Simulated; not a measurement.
Se in place of Te: Bi2Te3 and Bi2Se3

The calculation used DFT PBE, scalar-relativistic, plane waves, PAW. Settings: cutoff 420 eV, Γ-centred meshes spaced at most about 0.3 Å⁻¹ (2π included), Gaussian smearing. No spin polarisation.

Energies over the elements count from the elements' standard structures at the same level, with no fitted energy shifts.

Bi2Te3 in the tetradymite type (R-3m (No. 166); COD) has a = 4.447 Å, c = 32.169 Å, 36.72 Å³/atom, shortest distance 3.09 Å (Bi–Te), formation energy -0.241 eV/atom, a gap of 0.55 eV on its mesh:

```
CELL_PARAMETERS angstrom
2.22327 1.28361 10.72289
-2.22327 1.28361 10.72289
0.00000 -2.56722 10.72289
ATOMIC_POSITIONS crystal
Bi 0.39721 0.39721 0.39721
Bi 0.60279 0.60279 0.60279
Te 0.00000 0.00000 0.00000
Te 0.21603 0.21603 0.21603
Te 0.78397 0.78397 0.78397
```

Question: The element Se takes the place of Te, and the cell is relaxed in the same type. What changes?

Answer: Bi2Se3 (COD) has a = 4.189 Å, c = 31.514 Å, 31.93 Å³/atom, shortest distance 2.88 Å (Bi–Se), formation energy -0.392 eV/atom, a gap of 0.70 eV on its mesh. The volume per atom changes by -13.0 % and the formation energy by -0.151 eV/atom (from unrounded values). The gap widens by 0.15 eV. The covalent radius goes from 1.38 Å (Te) to 1.20 Å (Se), a change of -0.18 Å, and the nearest contact of that site goes from 3.09 Å (Te–Bi) to 2.88 Å (Se–Bi); the electronegativity goes from 2.10 to 2.55.

```
Bi Se
1.0
     2.09458    1.20931   10.50465
    -2.09458    1.20931   10.50465
     0.00000   -2.41862   10.50465
Bi Se
2 3
Direct
  0.39525 0.39525 0.39525
  0.60475 0.60475 0.60475
  0.00000 0.00000 0.00000
  0.22185 0.22185 0.22185
  0.77815 0.77815 0.77815
```

Weakly bound directions are ill-defined at this level, which has no dispersion term (Bi2Te3 R-3m, Bi2Se3 R-3m). These runs have no spin–orbit coupling, which can matter for Bi and Te. Kohn–Sham gaps at this level usually fall short of measured ones. The missing spin–orbit coupling can work the other way here. The reference forms of Se and Te are held partly by dispersion forces, which this level lacks. A negative formation energy doesn't yet make a cell stable against other compositions.

Replacing Te by Se shortens the bonds within the layers, as expected for a chalcogen with a smaller valence p shell. The more negative formation energy fits the stronger, more polar Bi–Se bond, and the deeper Se 4p states probably help widen the gap. The contraction is far from uniform, however: a shrinks proportionally much more than c. The coordinates show why, since each quintuple layer becomes thinner while the space between layers grows. The real selenide shows no such expansion, which most likely reflects the missing interlayer attraction. The volume change of -13.0 % therefore probably understates the true contraction, whereas the shorter Bi–Se contact is the sounder measure of the size effect.

Both gaps are also larger than those known for these narrow-gap materials. Spin–orbit coupling brings the Bi and chalcogen p states together and inverts their order at Γ, so the computed gaps belong to the uninverted band order and say nothing about the topological character of either compound.
